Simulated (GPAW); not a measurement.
Runs of GPAW 26.7.0 on KI. It takes space group Fm-3m (No. 225, cubic). Conventional cell: a = 7.066 Å, b = 7.066 Å, c = 7.066 Å, α = 90.00°, β = 90.00°, γ = 90.00°. I (site symmetry m-3m) is surrounded by 6 K at 3.53 Å. K (site symmetry m-3m) has 6 I at 3.53 Å as nearest neighbours. 

```tsv
task	level	potentials or basis	spin	cell	k mesh	cutoff (eV)	smearing	maxiter	convergence	optimizer	fmax	max steps	gap on the mesh (eV)	pressure (GPa)	relaxed volume (Å³/atom)
single point	PBE	GPAW PAW data sets (gpaw-data 1.2.1), pw	off	as given	5 × 5 × 5	450	fermi-dirac 0.05 eV	120	default	-	-	-	3.98	0.4	-
relaxation of cell and atoms	PBEsol+D3(BJ)+ATM	PAW data sets generated in the run's folder for this functional, pw	off	relaxed	7 × 7 × 7	600	fermi-dirac 0.05 eV	150	density=1e-05 forces=0.0001	BFGS	0.02 eV/Å	60	4.03	0.0	(a)
band structure	PBEsol	PAW data sets generated in the run's folder for this functional, pw	off	as given	7 × 7 × 7	600	fermi-dirac 0.05 eV	150	-	-	-	-	3.83	-0.3	-
dielectric tensor	PBE	GPAW PAW data sets (gpaw-data 1.2.1), pw	off	as given	5 × 5 × 5	450	fermi-dirac 0.001 eV	150	-	-	-	-	3.98	-	-
relaxation of cell and atoms	PBEsol+D4	PAW data sets generated in the run's folder for this functional, pw	off	relaxed	7 × 7 × 7	600	fermi-dirac 0.05 eV	150	density=1e-05 forces=0.0001	BFGS	0.02 eV/Å	60	3.96	0.1	(b)
band structure	PBEsol	PAW data sets generated in the run's folder for this functional, pw	SOC, no magnetisation	as given	7 × 7 × 7	600	fermi-dirac 0.05 eV	150	-	-	-	-	3.45	-0.3	-
relaxation of cell and atoms	PBEsol+D3(BJ)	PAW data sets generated in the run's folder for this functional, pw	off	relaxed	7 × 7 × 7	600	fermi-dirac 0.05 eV	150	density=1e-05 forces=0.0001	BFGS	0.02 eV/Å	60	(d)	0.0	40.05
relaxation of cell and atoms	PBEsol	PAW data sets generated in the run's folder for this functional, pw	off	relaxed	7 × 7 × 7	600	fermi-dirac 0.05 eV	150	density=1e-05 forces=0.0001	BFGS	0.02 eV/Å	60	3.89	0.0	42.92
relaxation of cell and atoms	PBEsol+D3	PAW data sets generated in the run's folder for this functional, pw	off	relaxed	7 × 7 × 7	600	fermi-dirac 0.05 eV	150	density=1e-05 forces=0.0001	BFGS	0.02 eV/Å	60	3.96	0.0	(c)
single point	TB-mBJ	GPAW PAW data sets for LDA (gpaw-data 1.2.1), pw	off	as given	8 × 8 × 8	600	fermi-dirac 0.05 eV	150	-	-	-	-	5.87	-	-
```

Q: Estimate the missing entries.

A: (a) 40.27; (b) 41.49; (c) 41.50; (d) 4.05.

Caveats: spin-orbit coupling is left out, which moves the levels of the heavy elements (some runs); the real-space grid changes only in steps as the cell moves (some runs); the cutoff is short for stress and forces, so pressures can be off by a GPa or more (some runs); the long-wavelength limit can be off by a per cent or two (some runs); an odd mesh through Γ misses points on the zone boundary, where band edges often lie (some runs); spin-orbit coupling was added after a scalar SCF, so levels and gaps hold it while energy, forces, pressure and moments don't (some runs); this program's spin-orbit splittings come out too wide for heavy elements (some runs).

A k mesh can miss the band edges, and rows without SOC leave out spin-orbit coupling on I.

Time and hardware: 10 timed runs behind this (inputs of 2 atoms) took 3.5 s to 2.9 min of wall time each (median 39 s), on one thread of various AMD EPYC, Arm Neoverse and Intel Xeon processors. For example: PBE single point, 3.5 s; PBEsol cell relaxation, 26 s; PBEsol+D3 cell relaxation, 34 s; PBEsol+D4 cell relaxation, 45 s; TB-mBJ single point, 1.8 min; PBEsol band structure (2 runs), 1.9 min each. The times give a sense of scale, and aren't a controlled comparison. The hosts were shared with other jobs, which can slow a run.
